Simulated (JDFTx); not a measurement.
The system is CsAu.

```xyz
2
Lattice="4.2580 0.0000 0.0000 0.0000 4.2580 0.0000 0.0000 0.0000 4.2580" Properties=species:S:1:pos:R:3 pbc="T T T"
Au    0.0000    0.0000    0.0000
Cs    2.1290    2.1290    2.1290
```

- Program: JDFTx 1.7.0 (patched build)
- Task: single point
- Functional: PBEsol
- Potentials or basis: PseudoDojo-SR-PBEsol-0.4.1-standard with smoothed tails
- Cutoff: 1034 eV
- Density cutoff: 8272 eV
- k mesh: 6 × 6 × 6
- Occupations: fermi-dirac, width 0.05 eV
- Spin: no spin polarisation

On this cell: pressure -0.9 GPa; largest force zero by symmetry; band gap on the k mesh 0.90 eV, indirect (least direct gap 1.54 eV).

The same run follows on a disturbed copy (atoms moved at random, drawn with an rms of 0.05 Å):

```
CELL_PARAMETERS angstrom
4.25800 0.00000 0.00000
0.00000 4.25800 0.00000
0.00000 0.00000 4.25800
ATOMIC_POSITIONS crystal
Au 0.99058 0.99502 0.00343
Cs 0.50169 0.50580 0.48972
```

Problem. What does the disturbed cell give?

Solution. The energy moves by +1.4 meV/atom; pressure -0.9 GPa; largest force 0.064 eV/Å; band gap on the k mesh 0.92 eV, indirect (least direct gap 1.55 eV).

Forces in eV/Å, atoms in the order of the input:
```
Au   0.034  0.034 -0.043
Cs  -0.035 -0.034  0.043
```

Caveats: the empty levels aren't tightly converged; spin-orbit coupling is left out, which moves the levels of the heavy elements.

A k mesh can miss the band edges.

Run times: of two timed runs behind this (PBEsol single point; inputs of 2 atoms), the shorter took 1.7 min of wall time and the longer 10 min, on one thread of Intel Xeon 6975P-C (Granite Rapids). Launch command: `jdftx -c 1 -i CsAu.in -o CsAu.out`. The hosts were shared with other jobs.
